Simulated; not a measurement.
# Ir2P: strain energy, fitted

Ir2P, Fm-3m, a = 5.533 Å. The structure is a COD entry; whether it is the stable form wasn't checked. The program: PBEsol, PAW, 420 eV, Γ-centred 10×10×6 mesh on 6 atoms, Gaussian smearing 0.10 eV; no spin polarisation. Series: shear of c along a, cell held, atoms relaxed; x is the strain in per cent (engineering shear). The axes a, b, c are those of the computed cell (3.912, 3.912, 5.533 Å), along [1 1 0], [-1 1 0], [0 0 1] of the cell named above. y is the free energy over the unstrained cell, V0 = 14.113 Å³/atom. Symmetry makes y even in x.

```
x (%) y (meV/atom)
  0.0          0.00
  1.5          0.49
  3.0          1.97
  4.5          4.42
  6.0             ?
  9.0         18.71
```

Fit y = c2 x² + c4 x⁴ to the other rows, turn c2 into a modulus, and predict the missing energy.

Least squares on the rows shown. y = 0.21480 x² + 0.00019974 x⁴. In eV per unit strain² c2 is 2.148; this is the shear stiffness (E = ½ C V0 γ²): 2 × 2.148 × 160.2 / (14.113) = 49 GPa. At x = 6.0 the fit asked for gives 7.99 meV/atom. The run gave 7.94 meV/atom, so the fit is 0.05 meV/atom too high, a small miss on the scale of the series.

Spin–orbit coupling is left out, which can shift energies with elements as heavy as these.

Wall times with 6 atoms in the input, where recorded: PBEsol single point, 7.6 s on one thread of Intel Xeon 6975P-C (Granite Rapids); PBEsol relaxation (5 runs), 95 s to 2.2 min each on one thread of Arm Neoverse V1. This isn't a like-for-like benchmark. The hosts were shared with other jobs. The program was a development build.
